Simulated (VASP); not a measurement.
# Ti2O (P-3m1) in VASP: further runs

The runs below take Ti2O through single point, with PBE.

All numbers are computed with VASP 6.6.1; they aren't measurements. Logs are shortened: lines on timing, memory, paths and dates and some standing lists are left out, and cuts for length are marked.

### Step 1. The crystal as given

It takes space group P-3m1 (No. 164, trigonal). Conventional cell: a = 2.919 Å, b = 2.919 Å, c = 4.713 Å, α = 90.00°, β = 90.00°, γ = 120.00°. Around Ti (site symmetry 3m) lie 3 O at 2.14 Å. Around O (site symmetry -3m) lie 6 Ti at 2.14 Å.

### Step 2. Single point, PBE, collinear spin, typed start

Input file INCAR:

```
  PREC = Accurate
  ENCUT = 520
  EDIFF = 1E-6
  ISMEAR = -1
  SIGMA = 0.05
  LREAL = F
  LASPH = T
  NELM = 150
  ALGO = Normal
  ISIF = 2
  LWAVE = F
  LCHARG = F
  ISPIN = 2
  MAGMOM = 1 1 0
  LORBIT = 11
  LMAXMIX = 4
  GGA = PE
  NBANDS = 26
```

Input file KPOINTS:

```
Automatic mesh
0
Gamma
  8 8 4
```

Input file POSCAR:

```
Ti2O
1.0
    2.9193980200      0.0000000000      0.0000000000
   -1.4596990100      2.5282728500      0.0000000000
    0.0000000000      0.0000000000      4.7130000000
Ti O
2 1
Direct
    0.6666666700      0.3333333300      0.2787400000
    0.3333333300      0.6666666700      0.7212600000
    0.0000000000      0.0000000000      0.0000000000
```

Potentials or basis: VASP PAW PBE potentials, release 64 (Ti_sv, O).

The run is started by

```bash
$ cat potpaw_PBE.64/Ti_sv/POTCAR potpaw_PBE.64/O/POTCAR > POTCAR
$ mpirun -np 1 vasp_std > vasp.out
```

OUTCAR:

```text
PREC = Accurate
   ENCUT = 520
   EDIFF = 1E-6
   ISMEAR = -1
   LREAL = F
   LASPH = T
   NELM = 150
   ISIF = 2
   ISPIN = 2
   LORBIT = 11
   GGA = PE

 ion  position               nearest neighbor table
   1  0.667  0.333  0.279-   3 2.14   3 2.14   3 2.14   2 2.68   2 2.68   2 2.68
   2  0.333  0.667  0.721-   3 2.14   3 2.14   3 2.14   1 2.68   1 2.68   1 2.68
   3  0.000  0.000  0.000-   1 2.14   2 2.14   1 2.14   2 2.14   1 2.14   2 2.14

  LATTYP: Found a hexagonal cell.
 ALAT       =     2.9193980200
 C/A-ratio  =     1.6143739112

  Lattice vectors:

 A1 = (   2.9193980200,   0.0000000000,   0.0000000000)
 A2 = (  -1.4596990100,   2.5282728500,   0.0000000000)
 A3 = (   0.0000000000,   0.0000000000,   4.7130000000)

Analysis of symmetry for initial positions (statically):
=====================================================================
 Subroutine PRICEL returns:
 Original cell was already a primitive cell.

 Routine SETGRP: Setting up the symmetry group for a
 hexagonal supercell.

 Subroutine GETGRP returns: Found 12 space group operations
 (whereof 12 operations were pure point group operations)
 out of a pool of 24 trial point group operations.

The static configuration has the point symmetry D_3d.

Analysis of symmetry for dynamics (positions and initial velocities):
=====================================================================
 Subroutine PRICEL returns:
 Original cell was already a primitive cell.

 Routine SETGRP: Setting up the symmetry group for a
 hexagonal supercell.

 Subroutine GETGRP returns: Found 12 space group operations
 (whereof 12 operations were pure point group operations)
 out of a pool of 24 trial point group operations.

The dynamic configuration has the point symmetry D_3d.

Analysis of structural, dynamic, and magnetic symmetry:
=====================================================================
 Subroutine PRICEL returns:
 Original cell was already a primitive cell.

 Routine SETGRP: Setting up the symmetry group for a
 hexagonal supercell.

 Subroutine GETGRP returns: Found 12 space group operations
 (whereof 12 operations were pure point group operations)
 out of a pool of 24 trial point group operations.

The overall configuration has the point symmetry D_3d.

 Subroutine INISYM returns: Found 12 space group operations
 (whereof 12 operations are pure point group operations),
 and found     1 'primitive' translations

----------------------------------------------------------------------------------------

                                     Primitive cell

  volume of cell :      34.7868

  direct lattice vectors                    reciprocal lattice vectors
     2.919398020  0.000000000  0.000000000     0.342536370  0.197763465  0.000000000
    -1.459699010  2.528272850  0.000000000     0.000000000  0.395526931  0.000000000
     0.000000000  0.000000000  4.713000000     0.000000000  0.000000000  0.212179079

  length of vectors
     2.919398020  2.919398021  4.713000000     0.395526931  0.395526931  0.212179079

  position of ions in fractional coordinates (direct lattice)
     0.666666670  0.333333330  0.278740000
     0.333333330  0.666666670  0.721260000
     0.000000000  0.000000000  0.000000000

  ion indices of the primitive-cell ions
   primitive index   ion index
                 1           1
                 2           2
                 3           3

----------------------------------------------------------------------------------------

 KPOINTS: Automatic mesh

Automatic generation of k-mesh.
 Grid dimensions read from file:
 generate k-points for:    8    8    4

 Generating k-lattice:

  Cartesian coordinates                     Fractional coordinates (reciprocal lattice)
     0.042817046  0.024720433  0.000000000     0.125000000 -0.000000000  0.000000000
     0.000000000  0.049440866  0.000000000     0.000000000  0.125000000  0.000000000
     0.000000000  0.000000000  0.053044770     0.000000000  0.000000000  0.250000000

  Length of vectors
     0.049440866  0.049440866  0.053044770

  Shift w.r.t. Gamma in fractional coordinates (k-lattice)
     0.000000000  0.000000000  0.000000000

 Subroutine IBZKPT returns following result:
 ===========================================

 Found     35 irreducible k-points:

 Following reciprocal coordinates:
            Coordinates               Weight
  0.000000  0.000000  0.000000      1.000000
  0.125000  0.000000  0.000000      6.000000
  0.250000  0.000000  0.000000      6.000000
  0.375000  0.000000  0.000000      6.000000
  0.500000  0.000000  0.000000      3.000000
  0.125000  0.125000  0.000000      6.000000
[... 16 lines left out ...]
 -0.125000  0.500000  0.250000     12.000000
  0.250000  0.250000  0.250000     12.000000
 [... further k-points ...]
   k-points           NKPTS =     35   k-points in BZ     NKDIM =     35   number of bands    NBANDS=     26
   number of dos      NEDOS =    301   number of ions     NIONS =      3
   total plane-waves  NPLWV =  20736
   dimension x,y,z NGX =    24 NGY =   24 NGZ =   36
   dimension x,y,z NGXF=    48 NGYF=   48 NGZF=   72
   ions per type =               2   1
   NGX,Y,Z   is equivalent  to a cutoff of  13.67, 13.67, 12.70 a.u.
   NGXF,Y,Z  is equivalent  to a cutoff of  27.33, 27.33, 25.40 a.u.
 SYSTEM =  unknown system
   PREC   = accura    normal or accurate (medium, high low for compatibility)
   ISTART =      0    job   : 0-new  1-cont  2-samecut
   ICHARG =      2    charge: 1-file 2-atom 10-const
   ISPIN  =      2    spin polarized calculation?
   LNONCOLLINEAR =      F non collinear calculations
   LSORBIT =      F    spin-orbit coupling
   LASPH  =      T    aspherical Exc in radial PAW
   ENCUT  =  520.0 eV  38.22 Ry    6.18 a.u.   5.43  5.43  8.76*2*pi/ulx,y,z
   NELM   =    150;   NELMIN=  2; NELMDL= -5     # of ELM steps
   EDIFF  = 0.1E-05   stopping-criterion for ELM
   LREAL  =      F    real-space projection
   EDIFFG = 0.1E-04   stopping-criterion for IOM
   NSW    =      0    number of steps for IOM
   IBRION =     -1    ionic relax: 0-MD 1-quasi-New 2-CG
   NFREE  =      0    steps in history (QN), initial steepest desc. (CG)
   ISIF   =      2    stress and relaxation
   ISYM   =      2    0-nonsym 1-usesym 2-fastsym
   POTIM  = 0.5000    time-step for ionic-motion
   TEBEG  =    0.0;   TEEND  =   0.0 temperature during run
   PSTRESS=    0.0 pullay stress
   NELECT =      30.0000    total number of electrons
   NUPDOWN=      -1.0000    fix difference up-down
   EMIN   =  10.00;   EMAX   =-10.00  energy-range for DOS
   EFERMI =   0.00;   METHOD = LEGACY
   ISMEAR =    -1;   SIGMA  =   0.05  broadening in eV -4-tet -1-fermi 0-gaus
   EFERMI_NEDOS =   21; number of points for ismear=-14 and -15
   IALGO  =     38    algorithm
   IMIX   =      4    mixing-type and parameters
     AMIX     =   0.40;   BMIX     =  1.00
     AMIX_MAG =   1.60;   BMIX_MAG =  1.00
  volume/ion in A,a.u.               =      11.60        78.25
  Fermi-wavevector in a.u.,A,eV,Ry     =   1.558274  2.944710 33.037889  2.428216
  Thomas-Fermi vector in A             =   2.661802
   LORBIT       =     11    0 simple, 1 ext, 2 COOP (PROOUT), +10 PAW based schemes
   GGA     = PE    functional components
   LHFCALC =     F    Hartree Fock is set to
   AEXX    =    0.0000 exact exchange contribution
   IVDW    =     0    specifies the selected vdW correction
   LEPSILON=     F    determine dielectric tensor
   LRPA    =     F    only Hartree local field effects (RPA)
 spin polarized calculation
  energy-cutoff  :      520.00
  volume of cell :       34.79
 maximum number of plane-waves:       966
 NGX is ok and might be reduce to    24
   NGX = 11   NGY = 11   NGZ = 17

 number of electron      29.9999990 magnetization       0.0003290

 number of electron      29.9999990 magnetization      -0.0000039

 Free energy of the ion-electron system (eV)
  ---------------------------------------------------
  ext. energy  EPLUGINS =         0.00000000
  ---------------------------------------------------
  free energy    TOTEN  =       -25.92330349 eV

  energy without entropy =      -25.91443819  energy(sigma->0) =      -25.91887084

 E-fermi :  10.4959     XC(G=0): -12.5197

 val. band max:       10.4809769378   @ k =   0.3750   0.1250   0.5000
 cond. band min:      10.5388228800   @ k =   0.0000   0.0000   0.5000
 fundamental gap:      0.0578459422
 Fermi energy:        10.4959392844

 spin component 1

 k-point     1 :       0.0000    0.0000    0.0000
  band No.  band energies     occupation
      1     -46.7256      1.00000
      2     -46.5450      1.00000
      3     -23.4524      1.00000
      4     -22.6780      1.00000
      5     -22.6780      1.00000
      6     -22.5664      1.00000
[... 18 lines left out ...]
     25      20.4476      0.00000
     26      27.1081      0.00000
[... 644 lines left out ...]
      4     -23.1887      1.00000
      5     -23.0017      1.00000
      6     -22.8083      1.00000
[... 18 lines left out ...]
     25      20.8281      0.00000
     26      21.7890      0.00000

 [... further k-points ...]

 spin component 2

 k-point     1 :       0.0000    0.0000    0.0000
  band No.  band energies     occupation
      1     -46.7257      1.00000
      2     -46.5451      1.00000
      3     -23.4524      1.00000
      4     -22.6780      1.00000
      5     -22.6780      1.00000
      6     -22.5664      1.00000
[... 18 lines left out ...]
     25      20.4474      0.00000
     26      27.1614      0.00000
[... 644 lines left out ...]
      4     -23.1887      1.00000
      5     -23.0017      1.00000
      6     -22.8083      1.00000
[... 18 lines left out ...]
     25      20.8280      0.00000
     26      21.7888      0.00000

 [... further k-points ...]

------------------------ aborting loop because EDIFF is reached ----------------------------------------

  FORCE on cell =-STRESS in cart. coord.  units (eV):
  Direction    XX          YY          ZZ          XY          YZ          ZX
  --------------------------------------------------------------------------------------
  -------------------------------------------------------------------------------------
  Total        2.2368709      2.2368709      3.4549291      0.0000000      0.0000000      0.0000000
  in kB      103.0236207    103.0236208    159.1237621      0.0000000      0.0000000      0.0000000
  external PRESSURE =     121.7236679 kB  Pullay stress =       0.0000000 kB

 VOLUME and BASIS-vectors are now :
 -----------------------------------------------------------------------------
  energy-cutoff  :      520.00
  volume of cell :       34.79
      direct lattice vectors                 reciprocal lattice vectors
     2.919398020  0.000000000  0.000000000     0.342536370  0.197763465  0.000000000
    -1.459699010  2.528272850  0.000000000     0.000000000  0.395526931  0.000000000
     0.000000000  0.000000000  4.713000000     0.000000000  0.000000000  0.212179079

 POSITION                                       TOTAL-FORCE (eV/Angst)
 -----------------------------------------------------------------------------------
      1.45970      0.84276      1.31370         0.000000      0.000000     -1.073902
     -0.00000      1.68552      3.39930         0.000000      0.000000      1.073902
      0.00000      0.00000      0.00000        -0.000000      0.000000      0.000000
 -----------------------------------------------------------------------------------
    total drift:                                0.000000      0.000000     -0.000000

  FREE ENERGIE OF THE ION-ELECTRON SYSTEM (eV)
  ---------------------------------------------------
  free  energy   TOTEN  =       -25.9233034891 eV

  energy  without entropy=      -25.9144381919  energy(sigma->0) =      -25.91887084

 total charge

# of ion       s       p       d       tot
------------------------------------------
    1        2.221   6.187   1.948  10.356
    2        2.221   6.187   1.948  10.356
    3        1.558   3.504   0.000   5.063
--------------------------------------------------
tot          6.000  15.879   3.895  25.774

 magnetization (x)

# of ion       s       p       d       tot
------------------------------------------
    1        0.000  -0.000  -0.000  -0.000
    2        0.000  -0.000  -0.000  -0.000
    3       -0.000   0.000   0.000   0.000
--------------------------------------------------
tot         -0.000   0.000  -0.000   0.000
```

Wall time 36 s (1 thread of Intel Xeon Platinum 8488C (Sapphire Rapids), shared host); peak memory 0.19 GiB.

Results:

- Free energy: -25.9233 eV
- Pressure: 12.2 GPa
- Largest force: 1.074 eV/Å
- Band gap on the k mesh: none (metal or under the smearing width)
- Net moment: 0.00 μB per cell
- Valence electrons inside the program's atomic spheres: Ti 10.36; O 5.06

Forces in eV/Å, atoms in the order of the input:
```
Ti   0.000  0.000 -1.074
Ti   0.000  0.000  1.074
O    0.000  0.000  0.000
```

Caveat: semilocal functionals often make such compounds metallic where correlation or magnetic order opens a gap, which also shifts bond lengths; forces of over 1 eV/Å show positions far from the minimum, so gaps and moduli don't describe the material at rest.

### Step 3. Single point, PBE, collinear spin, typed start

Input file INCAR:

```
SYSTEM = Ti2O
ALGO = Normal ; EDIFF = 1E-7
ENCUT = 520 ; GGA = PE
ISIF = 2 ; ISMEAR = -1
ISPIN = 2 ; LASPH = .TRUE.
LCHARG = .TRUE. ; LELF = .TRUE.
LMAXMIX = 4 ; LORBIT = 11
LREAL = .FALSE. ; LVHAR = .TRUE.
LWAVE = .FALSE. ; MAGMOM = 1 1 0
NBANDS = 26 ; NELM = 150
PREC = Accurate ; SIGMA = 0.05
```

Input file KPOINTS:

```
k-points
0
G
  8 8 4
  0 0 0
```

POSCAR is that of step 2.

Potentials or basis: VASP PAW PBE potentials, release 64 (Ti_sv, O).

The run is started by

```bash
$ cat potpaw_PBE.64/Ti_sv/POTCAR potpaw_PBE.64/O/POTCAR > POTCAR
$ mpirun -np 1 vasp_std > vasp.out
```

It took 40 s on 1 thread of Intel Xeon Platinum 8488C (Sapphire Rapids), shared host; peak memory 0.19 GiB.

The run converged. Its results:

| Property | Result |
| --- | --- |
| Free energy | -25.9233 eV |
| Pressure | 12.2 GPa |
| Largest force | 1.074 eV/Å |
| Band gap on the k mesh | none (metal or under the smearing width) |
| Net moment | 0.00 μB per cell |
| Valence electrons inside the program's atomic spheres | Ti 10.36; O 5.06 |

Forces in eV/Å, atoms in the order of the input:
```
Ti   0.000  0.000 -1.074
Ti   0.000  0.000  1.074
O    0.000  0.000  0.000
```

Stress tensor (GPa, compression positive):
```
10.30  0.00  0.00
 0.00 10.30  0.00
 0.00  0.00 15.91
```

Levels at points of the mesh, in eV from the Fermi level:
Spin up:
| k point | band 13 | band 14 | band 15 | band 16 | band 17 | band 18 |
| --- | --- | --- | --- | --- | --- | --- |
| (0.00, 0.00, 0.00) | -3.79 | -0.49 | 0.32 | 0.40 | 0.40 | 0.88 |
| (0.50, 0.00, 0.00) | -2.88 | -1.45 | -0.53 | 1.19 | 1.62 | 2.92 |
| (0.00, 0.00, 0.50) | -2.08 | -1.66 | 0.04 | 0.04 | 1.36 | 1.91 |
| (0.50, 0.00, 0.50) | -1.67 | -1.48 | -0.69 | -0.47 | 0.76 | 2.89 |
Spin down:
```csv
k point,band 11,band 12,band 13,band 14,band 15,band 16,band 17,band 18,band 19,band 20
"(0.00, 0.00, 0.00)",-5.80,-5.80,-3.79,-0.49,0.32,0.40,0.40,0.88,0.88,1.31
"(0.50, 0.00, 0.00)",-6.96,-6.33,-2.88,-1.45,-0.53,1.19,1.62,2.92,3.01,3.06
"(0.00, 0.00, 0.50)",-5.89,-5.89,-2.08,-1.66,0.04,0.04,1.36,1.91,1.91,2.28
"(0.50, 0.00, 0.50)",-6.99,-6.23,-1.67,-1.48,-0.69,-0.47,0.76,2.89,3.01,3.17
```

Caveat: semilocal functionals often make such compounds metallic where correlation or magnetic order opens a gap, which also shifts bond lengths; forces of over 1 eV/Å show positions far from the minimum, so gaps and moduli don't describe the material at rest.

(Continued in part 2 of 2.)
